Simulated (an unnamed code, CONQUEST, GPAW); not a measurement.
One calculation of Ta2CN, 3 ways

```
Ta N C
1.0
     3.14677    0.00000    0.00000
     0.00000    3.14677    0.00000
     0.00000    0.00000    4.45770
Ta N C
2 1 1
Cartesian
  1.5734 1.5734 2.2288
  0.0000 0.0000 0.0000
  1.5734 1.5734 0.0000
  0.0000 0.0000 2.2288
```

The cell comes from a database or a generator and needn't be the stable form of this composition.

Alike in all runs: task single point; functional PBEsol; k mesh 8 × 8 × 6; occupations fermi-dirac, width 0.05 eV; no spin polarisation; no spin-orbit coupling. Pressure is positive in compression and, in plane waves, holds the error of the finite cutoff.

```json
{"program and potentials": "CONQUEST, PseudoDojo NC PBEsol, DZP, grid cutoff 150 Ha", "plane-wave cutoff (eV)": "-", "notes": "atomic basis", "band gap (eV)": "no gap", "pressure (GPa)": "-7.48"}
{"program and potentials": "GPAW, PAW data sets generated for this functional", "plane-wave cutoff (eV)": "800", "notes": "-", "band gap (eV)": "no gap", "pressure (GPa)": "-10.15"}
{"program and potentials": "unnamed code, all-electron LAPW, scalar-relativistic", "plane-wave cutoff (eV)": "-", "notes": "-", "band gap (eV)": "no gap", "pressure (GPa)": "-10.16"}
```

None finds a gap. The pressure spans -10.16 (unnamed code, all-electron LAPW, scalar-relativistic) to -7.48 GPa (CONQUEST, PseudoDojo NC PBEsol, DZP, grid cutoff 150 Ha), with all-electron results at -10.16. The cell lies far from this level's equilibrium. Rows in atomic bases carry the error of their basis and grid, which can be large.

The functional is the same throughout but for its coding, so the spread measures potentials, basis and numerics; runs on potential files found faulty are left out.

Wall time: PBEsol single point in the unnamed code (4 atoms), 52 s on 2 threads of AMD EPYC (Zen 3). The hosts were shared, so the times are rough. The unnamed code was a development build.
